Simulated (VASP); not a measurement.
# TiNi (Pm-3m) in VASP: notebook

The runs below take TiNi through density of states, with PBE, PBE+U.

Everything below comes from runs of VASP 6.6.1. Logs are shortened: lines on timing, memory, paths and dates and some standing lists are left out, and cuts for length are marked.

## 1. The structure

The structure is cubic, space group Pm-3m (No. 221). Conventional cell: a = 2.988 Å, b = 2.988 Å, c = 2.988 Å, α = 90.00°, β = 90.00°, γ = 90.00°. Around Ni (site symmetry m-3m) lie 8 Ti at 2.59 Å. Ti (site symmetry m-3m) has 8 Ni at 2.59 Å as nearest neighbours.

The cell comes from a database or a generator and needn't be the stable form of this composition.

## 2. Density of states, PBE, collinear spin, antiferromagnetic start

The input, POSCAR:

```
TiNi
1.0
    2.9880661300      0.0000000000      0.0000000000
    0.0000000000      2.9880661300      0.0000000000
    0.0000000000      0.0000000000      2.9880661300
Ni Ti
1 1
Direct
    0.0000000000      0.0000000000      0.0000000000
    0.5000000000      0.5000000000      0.5000000000
```

The input, INCAR.step1:

```
SYSTEM = TiNi
  PREC = Accurate
  ENCUT = 520
  EDIFF = 1E-7
  ISMEAR = -1
  SIGMA = 0.05
  LREAL = .FALSE.
  LASPH = .TRUE.
  NELM = 120
  ALGO = Normal
  ISIF = 2
  LWAVE = .FALSE.
  LCHARG = .TRUE.
  ISPIN = 2
  MAGMOM = 1 -1
  LMAXMIX = 4
  GGA = PE
  NBANDS = 22
```

The input, KPOINTS.step1:

```
Automatic mesh
0
G
  7 7 7
  0 0 0
```

The input, INCAR.step2:

```
SYSTEM = TiNi
  PREC = Accurate
  ENCUT = 520
  EDIFF = 1E-7
  ISMEAR = -5
  SIGMA = 0.05
  LREAL = .FALSE.
  LASPH = .TRUE.
  NELM = 120
  ALGO = Normal
  ISIF = 2
  LWAVE = .FALSE.
  LCHARG = .FALSE.
  ISPIN = 2
  MAGMOM = 1 -1
  LORBIT = 11
  LMAXMIX = 4
  GGA = PE
  NBANDS = 22
  NEDOS = 2001
  ICHARG = 11
```

The input, KPOINTS.step2:

```
Automatic mesh
0
G
  11 11 11
  0 0 0
```

Potentials or basis: VASP PAW PBE potentials, release 64 (Ni, Ti_sv).

The run is started by

```sh
> cat potpaw_PBE.64/Ni/POTCAR potpaw_PBE.64/Ti_sv/POTCAR > POTCAR
> cp INCAR.step1 INCAR
> cp KPOINTS.step1 KPOINTS
> mpirun -np 1 vasp_std > vasp.out
> cp INCAR.step2 INCAR
> cp KPOINTS.step2 KPOINTS
> mpirun -np 1 vasp_std > vasp.out
```

OUTCAR:

```text
SYSTEM = TiNi
   PREC = Accurate
   ENCUT = 520
   EDIFF = 1E-7
   ISMEAR = -5
   LREAL = .FALSE.
   LASPH = .TRUE.
   NELM = 120
   ISIF = 2
   ISPIN = 2
   LORBIT = 11
   GGA = PE
   ICHARG = 11

 ion  position               nearest neighbor table
   1  0.000  0.000  0.000-   2 2.59   2 2.59   2 2.59   2 2.59   2 2.59   2 2.59   2 2.59   2 2.59

   2  0.500  0.500  0.500-   1 2.59   1 2.59   1 2.59   1 2.59   1 2.59   1 2.59   1 2.59   1 2.59

  LATTYP: Found a simple cubic cell.
 ALAT       =     2.9880661300

  Lattice vectors:

 A1 = (   2.9880661300,   0.0000000000,   0.0000000000)
 A2 = (   0.0000000000,   2.9880661300,   0.0000000000)
 A3 = (   0.0000000000,   0.0000000000,   2.9880661300)

Analysis of symmetry for initial positions (statically):
=====================================================================
 Subroutine PRICEL returns:
 Original cell was already a primitive cell.

 Routine SETGRP: Setting up the symmetry group for a
 simple cubic supercell.

 Subroutine GETGRP returns: Found 48 space group operations
 (whereof 48 operations were pure point group operations)
 out of a pool of 48 trial point group operations.

The static configuration has the point symmetry O_h .

Analysis of symmetry for dynamics (positions and initial velocities):
=====================================================================
 Subroutine PRICEL returns:
 Original cell was already a primitive cell.

 Routine SETGRP: Setting up the symmetry group for a
 simple cubic supercell.

 Subroutine GETGRP returns: Found 48 space group operations
 (whereof 48 operations were pure point group operations)
 out of a pool of 48 trial point group operations.

The dynamic configuration has the point symmetry O_h .

Analysis of structural, dynamic, and magnetic symmetry:
=====================================================================
 Subroutine PRICEL returns:
 Original cell was already a primitive cell.

 Routine SETGRP: Setting up the symmetry group for a
 simple cubic supercell.

 Subroutine GETGRP returns: Found 48 space group operations
 (whereof 48 operations were pure point group operations)
 out of a pool of 48 trial point group operations.

The overall configuration has the point symmetry O_h .

 Subroutine INISYM returns: Found 48 space group operations
 (whereof 48 operations are pure point group operations),
 and found     1 'primitive' translations

----------------------------------------------------------------------------------------

                                     Primitive cell

  volume of cell :      26.6791

  direct lattice vectors                    reciprocal lattice vectors
     2.988066130  0.000000000  0.000000000     0.334664615  0.000000000  0.000000000
     0.000000000  2.988066130  0.000000000     0.000000000  0.334664615  0.000000000
     0.000000000  0.000000000  2.988066130     0.000000000  0.000000000  0.334664615

  length of vectors
     2.988066130  2.988066130  2.988066130     0.334664615  0.334664615  0.334664615

  position of ions in fractional coordinates (direct lattice)
     0.000000000  0.000000000  0.000000000
     0.500000000  0.500000000  0.500000000

  ion indices of the primitive-cell ions
   primitive index   ion index
                 1           1
                 2           2

----------------------------------------------------------------------------------------

 KPOINTS: Automatic mesh

Automatic generation of k-mesh.
 Grid dimensions read from file:
 generate k-points for:   11   11   11

 Generating k-lattice:

  Cartesian coordinates                     Fractional coordinates (reciprocal lattice)
     0.030424056  0.000000000  0.000000000     0.090909091  0.000000000  0.000000000
     0.000000000  0.030424056  0.000000000     0.000000000  0.090909091  0.000000000
     0.000000000  0.000000000  0.030424056     0.000000000  0.000000000  0.090909091

  Length of vectors
     0.030424056  0.030424056  0.030424056

  Shift w.r.t. Gamma in fractional coordinates (k-lattice)
     0.000000000  0.000000000  0.000000000

 TETIRR: Found    651 inequivalent tetrahedra from     7986

 Subroutine IBZKPT returns following result:
 ===========================================

 Found     56 irreducible k-points:

 Following reciprocal coordinates:
            Coordinates               Weight
  0.000000  0.000000  0.000000      1.000000
  0.090909  0.000000  0.000000      6.000000
  0.181818  0.000000  0.000000      6.000000
  0.272727  0.000000  0.000000      6.000000
  0.363636  0.000000  0.000000      6.000000
  0.454545  0.000000  0.000000      6.000000
[... 16 lines left out ...]
  0.181818  0.090909  0.090909     24.000000
  0.272727  0.090909  0.090909     24.000000
 [... further k-points ...]
   k-points           NKPTS =     56   k-points in BZ     NKDIM =     56   number of bands    NBANDS=     22
   number of dos      NEDOS =   2001   number of ions     NIONS =      2
   total plane-waves  NPLWV =  13824
   dimension x,y,z NGX =    24 NGY =   24 NGZ =   24
   dimension x,y,z NGXF=    48 NGYF=   48 NGZF=   48
   ions per type =               1   1
   NGX,Y,Z   is equivalent  to a cutoff of  13.35, 13.35, 13.35 a.u.
   NGXF,Y,Z  is equivalent  to a cutoff of  26.71, 26.71, 26.71 a.u.
 SYSTEM =  TiNi
   PREC   = accura    normal or accurate (medium, high low for compatibility)
   ISTART =      0    job   : 0-new  1-cont  2-samecut
   ICHARG =     11    charge: 1-file 2-atom 10-const
   ISPIN  =      2    spin polarized calculation?
   LNONCOLLINEAR =      F non collinear calculations
   LSORBIT =      F    spin-orbit coupling
   LASPH  =      T    aspherical Exc in radial PAW
   ENCUT  =  520.0 eV  38.22 Ry    6.18 a.u.   5.56  5.56  5.56*2*pi/ulx,y,z
   NELM   =    120;   NELMIN=  2; NELMDL=  0     # of ELM steps
   EDIFF  = 0.1E-06   stopping-criterion for ELM
   LREAL  =      F    real-space projection
   EDIFFG = 0.1E-05   stopping-criterion for IOM
   NSW    =      0    number of steps for IOM
   IBRION =     -1    ionic relax: 0-MD 1-quasi-New 2-CG
   NFREE  =      0    steps in history (QN), initial steepest desc. (CG)
   ISIF   =      2    stress and relaxation
   ISYM   =      2    0-nonsym 1-usesym 2-fastsym
   POTIM  = 0.5000    time-step for ionic-motion
   TEBEG  =    0.0;   TEEND  =   0.0 temperature during run
   PSTRESS=    0.0 pullay stress
   NELECT =      22.0000    total number of electrons
   NUPDOWN=      -1.0000    fix difference up-down
   EMIN   =  10.00;   EMAX   =-10.00  energy-range for DOS
   EFERMI =   0.00;   METHOD = LEGACY
   ISMEAR =    -5;   SIGMA  =   0.05  broadening in eV -4-tet -1-fermi 0-gaus
   EFERMI_NEDOS =   21; number of points for ismear=-14 and -15
   IALGO  =     38    algorithm
   IMIX   =      4    mixing-type and parameters
     AMIX     =   0.40;   BMIX     =  1.00
     AMIX_MAG =   1.60;   BMIX_MAG =  1.00
  volume/ion in A,a.u.               =      13.34        90.02
  Fermi-wavevector in a.u.,A,eV,Ry     =   1.535178  2.901067 32.065840  2.356773
  Thomas-Fermi vector in A             =   2.642003
   LORBIT       =     11    0 simple, 1 ext, 2 COOP (PROOUT), +10 PAW based schemes
   GGA     = PE    functional components
   LHFCALC =     F    Hartree Fock is set to
   AEXX    =    0.0000 exact exchange contribution
   IVDW    =     0    specifies the selected vdW correction
   LEPSILON=     F    determine dielectric tensor
   LRPA    =     F    only Hartree local field effects (RPA)
 spin polarized calculation
 Fermi weights with tetrahedron method with Bloechl corrections
  energy-cutoff  :      520.00
  volume of cell :       26.68
 maximum number of plane-waves:       739
 NGX is ok and might be reduce to    24

 number of electron      21.9999986 magnetization      -0.0003738

 Free energy of the ion-electron system (eV)
  ---------------------------------------------------
  ext. energy  EPLUGINS =         0.00000000
  ---------------------------------------------------
  free energy    TOTEN  =       -14.01042269 eV

  energy without entropy =      -14.01042269  energy(sigma->0) =      -14.01042269

 E-fermi :   9.6190     XC(G=0): -12.5036

 val. band max:        9.6135350647   @ k =   0.4545   0.4545   0.0909
 cond. band min:       9.5984157671   @ k =   0.2727   0.0909   0.0000
 fundamental gap:     -0.0151192976
 Fermi energy:         9.6189527240

 spin component 1

 k-point     1 :       0.0000    0.0000    0.0000
  band No.  band energies     occupation
      1     -47.5542      1.00000
      2     -23.6492      1.00000
      3     -23.6492      1.00000
      4     -23.6492      1.00000
      5       1.8100      1.00000
      6       5.7346      1.00000
[... 14 lines left out ...]
     21      28.2908      0.00000
     22      30.6948      0.00000
[... 552 lines left out ...]
  band No.  band energies     occupation
      1     -47.5316      1.00000
      2     -23.8141      1.00000
      3     -23.6577      1.00000
      4     -23.6559      1.00000
      5       3.4559      1.00000
      6       6.2870      1.00000
[... 14 lines left out ...]
     21      27.7396      0.00000
     22      27.8538      0.00000

 [... further k-points ...]

 spin component 2

 k-point     1 :       0.0000    0.0000    0.0000
  band No.  band energies     occupation
      1     -47.5545      1.00000
      2     -23.6495      1.00000
      3     -23.6495      1.00000
      4     -23.6495      1.00000
      5       1.8099      1.00000
      6       5.7345      1.00000
[... 14 lines left out ...]
     21      28.2905      0.00000
     22      30.6946      0.00000
[... 552 lines left out ...]
  band No.  band energies     occupation
      1     -47.5319      1.00000
      2     -23.8144      1.00000
      3     -23.6580      1.00000
      4     -23.6562      1.00000
      5       3.4557      1.00000
      6       6.2869      1.00000
[... 14 lines left out ...]
     21      27.7393      0.00000
     22      27.8536      0.00000

 [... further k-points ...]

------------------------ aborting loop because EDIFF is reached ----------------------------------------

  FORCE on cell =-STRESS in cart. coord.  units (eV):
  Direction    XX          YY          ZZ          XY          YZ          ZX
  --------------------------------------------------------------------------------------
  -------------------------------------------------------------------------------------
  Total        1.2485499      1.2485499      1.2485499     -0.0000000      0.0000000     -0.0000000
  in kB       74.9800735     74.9800735     74.9800735     -0.0000000      0.0000000     -0.0000000
  external PRESSURE =      74.9800735 kB  Pullay stress =       0.0000000 kB

 VOLUME and BASIS-vectors are now :
 -----------------------------------------------------------------------------
  energy-cutoff  :      520.00
  volume of cell :       26.68
      direct lattice vectors                 reciprocal lattice vectors
     2.988066130  0.000000000  0.000000000     0.334664615  0.000000000  0.000000000
     0.000000000  2.988066130  0.000000000     0.000000000  0.334664615  0.000000000
     0.000000000  0.000000000  2.988066130     0.000000000  0.000000000  0.334664615

 POSITION                                       TOTAL-FORCE (eV/Angst)
 -----------------------------------------------------------------------------------
      0.00000      0.00000      0.00000         0.000000      0.000000      0.000000
      1.49403      1.49403      1.49403         0.000000      0.000000      0.000000
 -----------------------------------------------------------------------------------
    total drift:                                0.000000      0.000000     -0.000000

  FREE ENERGIE OF THE ION-ELECTRON SYSTEM (eV)
  ---------------------------------------------------
  free  energy   TOTEN  =       -14.0104226878 eV

  energy  without entropy=      -14.0104226878  energy(sigma->0) =      -14.01042269

 total charge

# of ion       s       p       d       tot
------------------------------------------
    1        0.583   0.481   8.332   9.395
    2        2.242   6.166   1.843  10.250
--------------------------------------------------
tot          2.825   6.646  10.175  19.645

 magnetization (x)

# of ion       s       p       d       tot
------------------------------------------
    1        0.000  -0.000  -0.000  -0.000
    2       -0.000  -0.000  -0.000  -0.000
--------------------------------------------------
tot         -0.000  -0.000  -0.000  -0.000
```

Wall time 45 s (1 thread of Intel Xeon Platinum 8375C at 2.90GHz (Ice Lake), shared host); peak memory 0.18 GiB.

What came out:

```
Net moment                                            : 0.00 μB per cell
Valence electrons inside the program's atomic spheres : Ni 9.39; Ti 10.25
```

States per cell in windows of 0.5 eV (zero at the Fermi level; states under -8 eV left out):
| from (eV) | up | down | Ni1_d_up | Ni1_d_down | Ti2_d_up | Ti2_d_down | Ni1_p_up | Ni1_p_down |
| --- | --- | --- | --- | --- | --- | --- | --- | --- |
| -8.0 | 0.01 | 0.01 | 0.00 | 0.00 | 0.00 | 0.00 | 0.00 | 0.00 |
| -7.5 | 0.03 | 0.03 | 0.00 | 0.00 | 0.00 | 0.00 | 0.00 | 0.00 |
| -7.0 | 0.04 | 0.04 | 0.00 | 0.00 | 0.00 | 0.00 | 0.00 | 0.00 |
| -6.5 | 0.06 | 0.06 | 0.00 | 0.00 | 0.00 | 0.00 | 0.00 | 0.00 |
| -6.0 | 0.07 | 0.07 | 0.00 | 0.00 | 0.00 | 0.00 | 0.00 | 0.00 |
| -5.5 | 0.10 | 0.10 | 0.01 | 0.01 | 0.00 | 0.00 | 0.01 | 0.01 |
| -5.0 | 0.15 | 0.15 | 0.02 | 0.02 | 0.01 | 0.01 | 0.01 | 0.01 |
| -4.5 | 0.34 | 0.34 | 0.07 | 0.07 | 0.05 | 0.05 | 0.01 | 0.01 |
| -4.0 | 0.46 | 0.46 | 0.21 | 0.21 | 0.07 | 0.07 | 0.02 | 0.02 |
| -3.5 | 0.92 | 0.92 | 0.54 | 0.54 | 0.12 | 0.12 | 0.03 | 0.03 |
| -3.0 | 1.34 | 1.34 | 1.02 | 1.02 | 0.14 | 0.14 | 0.02 | 0.02 |
| -2.5 | 1.67 | 1.67 | 1.32 | 1.32 | 0.14 | 0.14 | 0.03 | 0.03 |
| -2.0 | 0.71 | 0.71 | 0.48 | 0.48 | 0.07 | 0.07 | 0.04 | 0.04 |
| -1.5 | 0.20 | 0.20 | 0.12 | 0.12 | 0.02 | 0.02 | 0.01 | 0.01 |
| -1.0 | 0.37 | 0.37 | 0.21 | 0.21 | 0.08 | 0.08 | 0.02 | 0.02 |
| -0.5 | 0.63 | 0.63 | 0.23 | 0.23 | 0.24 | 0.24 | 0.04 | 0.04 |
| 0.0 | 0.93 | 0.93 | 0.26 | 0.26 | 0.47 | 0.47 | 0.04 | 0.04 |
| 0.5 | 0.63 | 0.63 | 0.08 | 0.08 | 0.40 | 0.40 | 0.03 | 0.03 |
| 1.0 | 0.52 | 0.52 | 0.05 | 0.05 | 0.39 | 0.38 | 0.02 | 0.02 |
| 1.5 | 0.48 | 0.48 | 0.05 | 0.05 | 0.36 | 0.36 | 0.01 | 0.01 |
| 2.0 | 1.02 | 1.02 | 0.12 | 0.12 | 0.80 | 0.80 | 0.01 | 0.01 |
| 2.5 | 0.26 | 0.26 | 0.03 | 0.03 | 0.20 | 0.20 | 0.01 | 0.01 |
| 3.0 | 0.09 | 0.09 | 0.01 | 0.01 | 0.06 | 0.06 | 0.00 | 0.00 |
| 3.5 | 0.22 | 0.22 | 0.01 | 0.01 | 0.15 | 0.15 | 0.02 | 0.02 |
| 4.0 | 0.23 | 0.23 | 0.01 | 0.01 | 0.14 | 0.14 | 0.02 | 0.02 |
| 4.5 | 0.19 | 0.19 | 0.01 | 0.01 | 0.09 | 0.09 | 0.02 | 0.02 |
| 5.0 | 0.14 | 0.14 | 0.01 | 0.01 | 0.06 | 0.06 | 0.02 | 0.02 |
| 5.5 | 0.13 | 0.13 | 0.01 | 0.01 | 0.05 | 0.05 | 0.02 | 0.02 |
| 6.0 | 0.09 | 0.09 | 0.01 | 0.01 | 0.03 | 0.03 | 0.01 | 0.01 |
| 6.5 | 0.07 | 0.07 | 0.01 | 0.01 | 0.02 | 0.02 | 0.01 | 0.01 |
| 7.0 | 0.06 | 0.06 | 0.00 | 0.00 | 0.01 | 0.01 | 0.01 | 0.01 |
| 7.5 | 0.12 | 0.12 | 0.01 | 0.01 | 0.03 | 0.03 | 0.01 | 0.01 |

Caveat: tetrahedron occupations give inexact forces and stress in metals.

## 3. Density of states, PBE+U, collinear spin, antiferromagnetic start

POSCAR is that of step 2.

INCAR.step1: that of step 2 with these lines changed.

```diff
@@ -16,2 +16,8 @@
   LMAXMIX = 4
+  LDAU = .TRUE.
+  LDAUTYPE = 2
+  LDAUL = 2 2
+  LDAUU = 2 2
+  LDAUJ = 0 0
+  LDAUPRINT = 1
   GGA = PE
```

KPOINTS.step1 is that of step 2.

INCAR.step2: that of step 2 with these lines changed.

```diff
@@ -17,2 +17,8 @@
   LMAXMIX = 4
+  LDAU = .TRUE.
+  LDAUTYPE = 2
+  LDAUL = 2 2
+  LDAUU = 2 2
+  LDAUJ = 0 0
+  LDAUPRINT = 1
   GGA = PE
```

KPOINTS.step2 is that of step 2.

Potentials or basis: VASP PAW PBE potentials, release 64 (Ni, Ti_sv).

The run is started by

```sh
> cat potpaw_PBE.64/Ni/POTCAR potpaw_PBE.64/Ti_sv/POTCAR > POTCAR
> cp INCAR.step1 INCAR
> cp KPOINTS.step1 KPOINTS
> mpirun -np 1 vasp_std > vasp.out
> cp INCAR.step2 INCAR
> cp KPOINTS.step2 KPOINTS
> mpirun -np 1 vasp_std > vasp.out
```

Run time: 50 s. Hardware: 1 thread of Intel Xeon Platinum 8375C at 2.90GHz (Ice Lake), shared host; peak memory 0.18 GiB.

Results (log left out):

| Item | Value |
| --- | --- |
| Net moment | 0.00 μB per cell |
| Valence electrons inside the program's atomic spheres | Ni 9.50; Ti 10.17 |

Levels at points of the mesh, in eV from the Fermi level:
Spin up:
```tsv
k point	band 9	band 10	band 11	band 12	band 13	band 14
(0.00, 0.00, 0.00)	-2.17	-2.17	0.48	0.48	2.60	2.60
```
Spin down:
```tsv
k point	band 8	band 9	band 10	band 11	band 12	band 13	band 14	band 15
(0.00, 0.00, 0.00)	-2.17	-2.17	-2.17	0.48	0.48	2.60	2.60	2.60
```

States per cell in windows of 1 eV (zero at the Fermi level; states under -8 eV left out):
| from (eV) | up | down | Ni1_d_up | Ni1_d_down | Ti2_d_up | Ti2_d_down | Ni1_p_up | Ni1_p_down |
| --- | --- | --- | --- | --- | --- | --- | --- | --- |
| -8.0 | 0.04 | 0.04 | 0.00 | 0.00 | 0.00 | 0.00 | 0.00 | 0.00 |
| -7.0 | 0.10 | 0.10 | 0.00 | 0.00 | 0.00 | 0.00 | 0.00 | 0.00 |
| -6.0 | 0.18 | 0.18 | 0.01 | 0.01 | 0.01 | 0.01 | 0.01 | 0.01 |
| -5.0 | 0.49 | 0.49 | 0.11 | 0.11 | 0.06 | 0.06 | 0.02 | 0.02 |
| -4.0 | 1.56 | 1.56 | 0.95 | 0.95 | 0.19 | 0.19 | 0.04 | 0.04 |
| -3.0 | 3.18 | 3.18 | 2.52 | 2.52 | 0.25 | 0.25 | 0.06 | 0.06 |
| -2.0 | 0.53 | 0.53 | 0.28 | 0.28 | 0.08 | 0.08 | 0.04 | 0.04 |
| -1.0 | 0.95 | 0.95 | 0.38 | 0.38 | 0.29 | 0.29 | 0.06 | 0.06 |
| 0.0 | 1.49 | 1.49 | 0.30 | 0.30 | 0.83 | 0.83 | 0.08 | 0.08 |
| 1.0 | 1.05 | 1.05 | 0.10 | 0.10 | 0.78 | 0.78 | 0.03 | 0.03 |
| 2.0 | 1.24 | 1.24 | 0.15 | 0.15 | 0.96 | 0.96 | 0.01 | 0.01 |
| 3.0 | 0.32 | 0.32 | 0.02 | 0.02 | 0.22 | 0.22 | 0.02 | 0.02 |
| 4.0 | 0.44 | 0.44 | 0.03 | 0.03 | 0.26 | 0.26 | 0.04 | 0.04 |
| 5.0 | 0.27 | 0.27 | 0.02 | 0.02 | 0.12 | 0.12 | 0.04 | 0.04 |
| 6.0 | 0.15 | 0.15 | 0.01 | 0.01 | 0.05 | 0.05 | 0.03 | 0.03 |
| 7.0 | 0.16 | 0.16 | 0.01 | 0.01 | 0.04 | 0.04 | 0.02 | 0.02 |

Eigenvalues of the final occupation matrices:
| site | spin | trace | eigenvalues |
| --- | --- | --- | --- |
| site 1 d | 1 | 4.23 | 0.84 0.84 0.85 0.85 0.85 |
| site 1 d | 2 | 4.23 | 0.84 0.84 0.85 0.85 0.85 |
| site 2 d | 1 | 0.89 | 0.14 0.14 0.20 0.20 0.20 |
| site 2 d | 2 | 0.89 | 0.14 0.14 0.20 0.20 0.20 |

Caveat: the U is typed as a test and isn't derived for this compound; tetrahedron occupations give inexact forces and stress in metals.

[end of part 1 of 2]
